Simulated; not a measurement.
# Li2CuO2 (Immm): one cell under locks on the spin (series 2)

Task: run Li2CuO2 (Immm) at one cell with the spin set up in several ways. Cell and atoms stay fixed.

Computed with an electronic-structure code (DFT PBEsol+U (U = 7 eV, J = 0.5 eV on Cu d), plane waves, PAW, unless a step's input says otherwise).

## (1) Starting point

Symmetry: Immm, No. 71, orthorhombic system. The conventional cell has a = 2.860 Å, b = 3.654 Å, c = 9.377 Å, α = 90.00°, β = 90.00°, γ = 90.00°. Li (site symmetry mm2) has 4 O at 1.94 to 1.97 Å as nearest neighbours. Around Cu (site symmetry mmm) lie 4 O at 1.96 Å. O (site symmetry mm2) has 4 Li at 1.94 to 1.97 Å and 2 Cu at 1.96 Å as nearest neighbours.

As a file:

```
CELL_PARAMETERS angstrom
-1.43011 1.82724 4.68870
1.43011 -1.82724 4.68870
1.43011 1.82724 -4.68870
ATOMIC_POSITIONS crystal
Li 0.78690 0.28690 0.50000
Li 0.21310 0.71310 0.50000
Cu 0.50000 0.00000 0.50000
O 0.35770 0.35770 0.00000
O 0.64230 0.64230 0.00000
```

The runs: total moment locked, 0.50 μB per cell; total moment locked, 0.90 μB per cell; total moment locked at zero, no site moments, 0.00 μB per cell; ferromagnetic start, free, default search; site moments held (series factor 0.8; the input gives the size).

An earlier series on this cell reached its lowest free state from «ferromagnetic start, free, natural orbitals of the symmetric run filled by rank», perhaps among other starts.

## (2) Total moment locked, 0.50 μB per cell

Input file input.yaml:

```yaml
crystal:
  lattice:
    - [-1.43011015, 1.82724019, 4.6887005]
    - [1.43011015, -1.82724019, 4.6887005]
    - [1.43011015, 1.82724019, -4.6887005]
  atoms:
    - { symbol: Li, position: [0.7869, 0.2869, 0.5] }
    - { symbol: Li, position: [0.2131, 0.7131, 0.5] }
    - { symbol: Cu, position: [0.5, 0.0, 0.5], spin: 0.5 }
    - { symbol: O, position: [0.3577, 0.3577, 0.0] }
    - { symbol: O, position: [0.6423, 0.6423, 0.0] }
basis:
  ecutwfc: 420
  ecutrho_ratio: 4
kpoints:
  mp_grid: { grid: [8, 8, 8] }
hamiltonian:
  xc: pbesol
  hubbard: { sites: [{ site: 2, l: d, u: 7.0, j: 0.5 }] }
scf:
  occupations: { method: gaussian, width: 0.05 }
  lower_state_search: "off"
  max_iter: 150
output:
  forces: true
  stress: true
  eigenvalues: true
  populations: true
  hubbard: { sites: [{ site: 2, l: d }] }
magnetization:
  spin_polarized: true
  initial_magnetization: 0.5
  spin_locking: { lock_magnetization: hard }
```

The lock stays on to the end, so the result is a constrained state.

Launch:

```bash
> dft run input.yaml --threads 4 --pin off --max-ram 6144MiB --backend cpu --events-out ev --progress --plain --runs-dir out
```

Log, shortened:

```text
Warning: output.stress: scf.convergence.dr2_threshold = 1e-7 eV (the SCF's general default) is looser than the 5e-10 eV advised for a printed stress (1e-10 eV for each atom of the cell: 5). What an SCF threshold leaves in a stress goes as its square root, and in the free energy as the [...]
Warning: RAYON_NUM_THREADS=4 ignored (pool sized by the plan → 4); use --threads N
[...]
Li: projections on atomic orbitals take those of the free atom 1s2 2s1, of charge +0.00 (hamiltonian.pseudopotentials.projection_atoms); the dataset's partial waves leave at most 8.9e-11 of an orbital's norm unspanned inside its sphere
Cu: projections on atomic orbitals take those of the free atom [Ne] 3s2 3p6 3d10 4s1, of charge +0.00 (hamiltonian.pseudopotentials.projection_atoms); the dataset's partial waves leave at most 2.0e-6 of an orbital's norm unspanned inside its sphere
O: projections on atomic orbitals take those of the free atom [He] 2s2 2p4, of charge +0.00 (hamiltonian.pseudopotentials.projection_atoms); the dataset's partial waves leave at most 1.9e-8 of an orbital's norm unspanned inside its sphere
[...]
Pseudopotentials: kind: paw
Pseudopotential: Li, paw, valence charge 3, recommended cutoff 420 eV (normal), Li.paw
Pseudopotential: Cu, paw, valence charge 19, recommended cutoff 420 eV (normal), Cu.paw
Pseudopotential: O, paw, valence charge 6, recommended cutoff 420 eV (normal), O.paw
Functional definition: PBEsol
[...]
Crystal: 5 atoms, lattice volume = 49.009 Å³
[...]
E sigma→0 (E₀):  -8116.976630 eV
Entropy (-TS):   -0.004916 eV (-0.983 meV/atom)
Fermi energy:    6.688821 (↑ 6.166932, ↓ 7.210710) eV
[...]
--- DFT+U+J on-site energies (Liechtenstein; fll double counting; per corrected site; eV) ---
  site 2 (l=d): U=7.0000  J=0.5000  Tr N=9.5035  E_int=275.068556  E_dc=273.916727  E_U=1.151829
--- Forces (eV/Å), atoms counted from 1 ---
  atom   1  Li    -0.00000000     0.00000000     0.20630340
  atom   2  Li     0.00000000     0.00000000    -0.20630340
  atom   3  Cu     0.00000000     0.00000000    -0.00000000
  atom   4  O     -0.00000000     0.00000000    -0.22872765
  atom   5  O      0.00000000     0.00000000     0.22872765
[...]
--- Stress (GPa, compression-positive) ---
        2.184556       0.000000       0.000000
        0.000000      -0.411543      -0.000000
        0.000000      -0.000000      -0.363873
  P = ⅓ Tr σ = 0.4697 GPa (4.697 kbar)
--- Band table (eV; the first three rows and the last of 190) ---
[... band rows left out ...]
[...]
Occupation matrices written to <dir>
--- Löwdin populations: 5 sites ---
  site symbol       q [e]    m [muB]
     0     Li      2.2870    -0.0002
     1     Li      2.2870    -0.0002
     2     Cu     18.0641     0.3024
     3      O      7.0543     0.0967
     4      O      7.0543     0.0967
  spilling = 0.006847 (of n_electrons = 37.000000)
--- Occupation matrices: 1 shell (run DFT+U table (all-electron-ortho-atomic); ε = 7.59e-4) ---
  Cu2 d_3D: site group D2h (mmm)
  Cu2 d_3D up     Tr n = 4.9082  λ = 0.938 0.974 0.998 0.999 0.999  [xz 1.00 B2g(1.00) | x2-y2 0.86 Ag(1.00) | z2 0.86 Ag(1.00) | 2× yz 0.50 B1g(0.50)]
  Cu2 d_3D dn     Tr n = 4.5953  λ = 0.627 0.972 0.998 0.999 0.999  [xz 1.00 B2g(1.00) | x2-y2 0.86 Ag(1.00) | z2 0.86 Ag(1.00) | 2× yz 0.50 B1g(0.50)]
  Tr n, λ and their labels are of the run-group-symmetrised matrices; stabiliser: 8 of 16 elements of G0×{1,Θ} (closed), max defect 2.4e-15 at τ = 1.6e-4
```

Wall time 4.9 s (4 threads of Arm Neoverse V2, shared host); peak memory 0.54 GiB.

It ends with no gap, pressure 0.5 GPa, moments in spheres Cu 0.34; O 0.07 μB, largest force component 0.23 eV/Å, 8 symmetry operations imposed.

How the shells are filled (orbitals counted by the eigenvalues of the occupation matrices):

```csv
shell,channel,electrons,over 0.8,0.2 to 0.8,under 0.2
Cu 3d (atom 3),up,4.91,5,0,0
Cu 3d (atom 3),down,4.60,4,1,0
```

## (3) Total moment locked, 0.90 μB per cell

input.yaml, as its differences from that of step 2:

```diff
@@ -8,3 +8,3 @@
     - { symbol: Li, position: [0.2131, 0.7131, 0.5] }
-    - { symbol: Cu, position: [0.5, 0.0, 0.5], spin: 0.5 }
+    - { symbol: Cu, position: [0.5, 0.0, 0.5], spin: 0.9 }
     - { symbol: O, position: [0.3577, 0.3577, 0.0] }
@@ -18,3 +18,21 @@
   xc: pbesol
-  hubbard: { sites: [{ site: 2, l: d, u: 7.0, j: 0.5 }] }
+  hubbard:
+    sites:
+      - { site: 2, l: d, u: 7.0, j: 0.5, starting_ns: [{ spin: up, occupation_matrix: s2up }, { spin: down, occupation_matrix: s2down }] }
+    occupation_matrices:
+      s2up:
+        matrix:
+          - [0.97, 0.0, 0.0, 0.0, 0.0]
+          - [0.0, 0.97, 0.0, 0.0, 0.0]
+          - [0.0, 0.0, 0.97, 0.0, 0.0]
+          - [0.0, 0.0, 0.0, 0.97, 0.0]
+          - [0.0, 0.0, 0.0, 0.0, 0.97]
+      s2down:
+        matrix:
+          - [0.97, 0.0, 0.0, 0.0, 0.0]
+          - [0.0, 0.02, 0.0, 0.0, 0.0]
+          - [0.0, 0.0, 0.97, 0.0, 0.0]
+          - [0.0, 0.0, 0.0, 0.97, 0.0]
+          - [0.0, 0.0, 0.0, 0.0, 0.97]
+    ns_hold: { iters: 8 }
 scf:
@@ -31,3 +49,3 @@
   spin_polarized: true
-  initial_magnetization: 0.5
+  initial_magnetization: 0.9
   spin_locking: { lock_magnetization: hard }
```

The typed matrices put 0.97 on the chosen orbitals and 0.02 on the others, and are held for 8 cycles. The lock stays on to the end, so the result is a constrained state.

Launch:

```bash
> dft run input.yaml --threads 4 --pin off --max-ram 6144MiB --backend cpu --events-out ev --progress --plain --runs-dir out
```

Log, shortened:

```text
Warning: output.stress: scf.convergence.dr2_threshold = 1e-7 eV (the SCF's general default) is looser than the 5e-10 eV advised for a printed stress (1e-10 eV for each atom of the cell: 5). What an SCF threshold leaves in a stress goes as its square root, and in the free energy as the [...]
Warning: RAYON_NUM_THREADS=4 ignored (pool sized by the plan → 4); use --threads N
[...]
Li: projections on atomic orbitals take those of the free atom 1s2 2s1, of charge +0.00 (hamiltonian.pseudopotentials.projection_atoms); the dataset's partial waves leave at most 8.9e-11 of an orbital's norm unspanned inside its sphere
Cu: projections on atomic orbitals take those of the free atom [Ne] 3s2 3p6 3d10 4s1, of charge +0.00 (hamiltonian.pseudopotentials.projection_atoms); the dataset's partial waves leave at most 2.0e-6 of an orbital's norm unspanned inside its sphere
[...]
--- Band table (eV; the first three rows and the last of 190) ---
[... band rows left out ...]
[...]
Occupation matrices written to <dir>
--- Löwdin populations: 5 sites ---
  site symbol       q [e]    m [muB]
     0     Li      2.2896    -0.0006
     1     Li      2.2896    -0.0006
     2     Cu     17.9847     0.4904
     3      O      7.0855     0.2020
     4      O      7.0855     0.2020
  spilling = 0.007168 (of n_electrons = 37.000000)
--- Occupation matrices: 1 shell (run DFT+U table (all-electron-ortho-atomic); ε = 7.53e-4) ---
  Cu2 d_3D: site group D2h (mmm)
  Cu2 d_3D up     Tr n = 4.9605  λ = 0.978 0.987 0.998 0.999 0.999  [x2-y2 0.86 Ag(1.00) | xz 1.00 B2g(1.00) | 3× yz 0.33 Ag(0.33)]
  Cu2 d_3D dn     Tr n = 4.4503  λ = 0.480 0.975 0.998 0.999 0.999  [xz 1.00 B2g(1.00) | x2-y2 0.85 Ag(1.00) | z2 0.85 Ag(1.00) | 2× yz 0.50 B1g(0.50)]
  specified occupation → Cu2 d_3D up: matrix, ‖Δ‖_F = 0.0530, Tr Δ = -0.1105, displaced = 0.0553, d_λ = 0.0530; orbital distance = 0.0000
  specified occupation → Cu2 d_3D dn: matrix, ‖Δ‖_F = 0.4623, Tr Δ = -0.5503, displaced = 0.2751, d_λ = 0.4623; orbital distance = 0.0000
  Tr n, λ and their labels are of the run-group-symmetrised matrices; stabiliser: 8 of 16 elements of G0×{1,Θ} (closed), max defect 2.3e-15 at τ = 1.6e-4
```

It took 7.5 s on 4 threads of Arm Neoverse V2, shared host; peak memory 0.53 GiB.

It ends with partly filled bands, pressure -0.2 GPa, moments in spheres Cu 0.55; O 0.16 μB, largest force component 0.22 eV/Å, 8 symmetry operations imposed.

How the shells are filled (orbitals counted by the eigenvalues of the occupation matrices):

| shell | channel | electrons | over 0.8 | 0.2 to 0.8 | under 0.2 |
| --- | --- | --- | --- | --- | --- |
| Cu 3d (atom 3) | up | 4.96 | 5 | 0 | 0 |
| Cu 3d (atom 3) | down | 4.45 | 4 | 1 | 0 |

(Continued in part 2 of 2.)
